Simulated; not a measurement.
## TlCrTe₂ (P-3m1): the volume from the results

```
Cr Tl Te
1.0
     4.10983    0.00000    0.00000
    -2.05492    3.55922    0.00000
     0.00000    0.00000    7.94888
Cr Tl Te
1 1 2
Cartesian
  0.0000 0.0000 3.9744
  0.0000 0.0000 0.0000
  2.0549 1.1864 5.4315
  0.0000 2.3728 2.5174
```

The reference geometry is a structure from the Materials Project; nothing is relaxed.

Functional, mesh and filling: PBE, 8×8×4 k mesh, Fermi–Dirac smearing of 0.1 eV. PAW means the program on its default frozen-core files. Site moments are integrated in spheres about the atoms. Start moments (μB): Cr1 3.

The cell is scaled evenly, and every run starts from the same moments. Some of the runs:

| V/V₀ | cell moment (μB) | largest site moment (μB) | F − F(V₀) (meV/atom) | pressure (GPa) |
| --- | --- | --- | --- | --- |
| 0.76 | 2.69 | 2.48 | 360 | 21.3 |
| 0.82 | 2.84 | 2.69 | 176 | 13.0 |
| 1 | 3.05 | 3.11 | 0 | -0.1 |

**Question.** Another run of the series gave cell moment (μB) = 3.05, largest site moment (μB) = 3.21, F − F(V₀) (meV/atom) = 14, pressure (GPa) = -2.3. At which V/V₀ was it made?
A. 1.12
B. 0.94
C. 1.2
D. 0.88
E. 0.7
F. 1.06

**Answer.** F. V/V₀ = 1.06.

**Question.** Another run of the series gave cell moment (μB) = 3.02, largest site moment (μB) = 3.00, F − F(V₀) (meV/atom) = 15, pressure (GPa) = 3.0. At which V/V₀ was it made?
A. 0.88
B. 0.7
C. 1.12
D. 1.2
E. 1.06
F. 0.94

**Answer.** F. V/V₀ = 0.94.

The whole series:

```json
{"V/V₀": "0.7", "cell moment (μB)": "2.45", "largest site moment (μB)": "2.21", "F − F(V₀) (meV/atom)": "653", "pressure (GPa)": "33.1"}
{"V/V₀": "0.76", "cell moment (μB)": "2.69", "largest site moment (μB)": "2.48", "F − F(V₀) (meV/atom)": "360", "pressure (GPa)": "21.3"}
{"V/V₀": "0.82", "cell moment (μB)": "2.84", "largest site moment (μB)": "2.69", "F − F(V₀) (meV/atom)": "176", "pressure (GPa)": "13.0"}
{"V/V₀": "0.88", "cell moment (μB)": "2.95", "largest site moment (μB)": "2.86", "F − F(V₀) (meV/atom)": "69", "pressure (GPa)": "7.2"}
{"V/V₀": "0.94", "cell moment (μB)": "3.02", "largest site moment (μB)": "3.00", "F − F(V₀) (meV/atom)": "15", "pressure (GPa)": "3.0"}
{"V/V₀": "1", "cell moment (μB)": "3.05", "largest site moment (μB)": "3.11", "F − F(V₀) (meV/atom)": "0", "pressure (GPa)": "-0.1"}
{"V/V₀": "1.06", "cell moment (μB)": "3.05", "largest site moment (μB)": "3.21", "F − F(V₀) (meV/atom)": "14", "pressure (GPa)": "-2.3"}
{"V/V₀": "1.12", "cell moment (μB)": "3.05", "largest site moment (μB)": "3.30", "F − F(V₀) (meV/atom)": "48", "pressure (GPa)": "-3.9"}
{"V/V₀": "1.2", "cell moment (μB)": "3.04", "largest site moment (μB)": "3.41", "F − F(V₀) (meV/atom)": "115", "pressure (GPa)": "-5.3"}
```

Under strong compression frozen cores are worth checking against an all-electron run. Spin–orbit coupling is left out although heavy atoms are present. These are results for the start and cell typed. The real compound can order otherwise, in a larger cell, or not at all, since semilocal functionals at zero temperature often overstate magnetism.

Run times: 9 timed runs behind this (inputs of 4 atoms) took 4.9 to 9.7 s of wall time each (median 6.9 s), on 2 threads of AMD EPYC 9R14 (Zen 4). Launch command: `dft run input.yaml --threads 2 --pin off --max-ram 6144MiB --backend cpu --events-out ev --progress --plain --runs-dir out`. The hosts were shared, and the program was a development build.
